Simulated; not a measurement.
# LiTaO3: what a change does to the field gradients

Base: a COD entry, ions relaxed with PBE at fixed cell.

```xyz
10
Lattice="2.5766 1.4876 4.5935 -2.5766 1.4876 4.5935 0.0000 -2.9753 4.5935" Properties=species:S:1:pos:R:3 pbc="T T T"
Li    0.0000    0.0000    3.9570
Li    0.0000    0.0000   10.8473
Ta    0.0000    0.0000    0.0708
Ta    0.0000    0.0000    6.9611
O    -0.6522   -1.4417    5.6194
O     1.5746    0.1560    5.6194
O    -0.9224    1.2857    5.6194
O    -1.6542   -0.2020    7.9161
O     0.6522    1.5336    7.9161
O     1.0020   -1.3316    7.9161
```

Sites (sets of like atoms) are named by element and the number of their first atom in this list.

Method: Kohn–Sham DFT, PBE, plane waves and PAW, scalar-relativistic, 420 eV cutoff, Γ-centred 7×7×7 k-points, Fermi–Dirac smearing 0.02 eV.

Gradients in 10²¹ V/m²:

```csv
site,atoms,V_zz base,η base,V_zz variant,η variant
Li,"1, 2",0.095,0.00,0.075,0.00
Ta,"3, 4",4.49,0.00,1.50,0.00
O,"5, 6, 7, 8, 9, …",2.03,0.74,2.20,0.71
```

(1) Which change was made?
A. volume scaled by 0.98, ions relaxed
B. z compressed by 1 %, ions relaxed
C. z stretched by 2 %, ions relaxed
D. volume scaled by 1.06, ions relaxed

Results:

(1) C. The largest change of V_zz is on Ta, from 4.49 to 1.50. In per cent, |V_zz| changes by -67 on Ta, +8 on O (all sites that start above 0.5).

Without spin–orbit coupling the gradients at and beside Ta can be off by some per cent, at some sites by more. With these PAW files V_zz is typically within 2 to 3 % of all-electron values, but misses above 10 % occur on Li, Ta.

Run times: 5 timed runs behind this (inputs of 10 atoms) took 7.5 to 20 s of wall time each (median 12 s), on 4 threads of Intel Xeon 6975P-C (Granite Rapids). Launch command: `dft run input.yaml --threads 4 --pin off --max-ram 8192MiB --backend cpu --events-out ev --progress --plain --runs-dir out`. The hosts were shared, and the program was a development build.
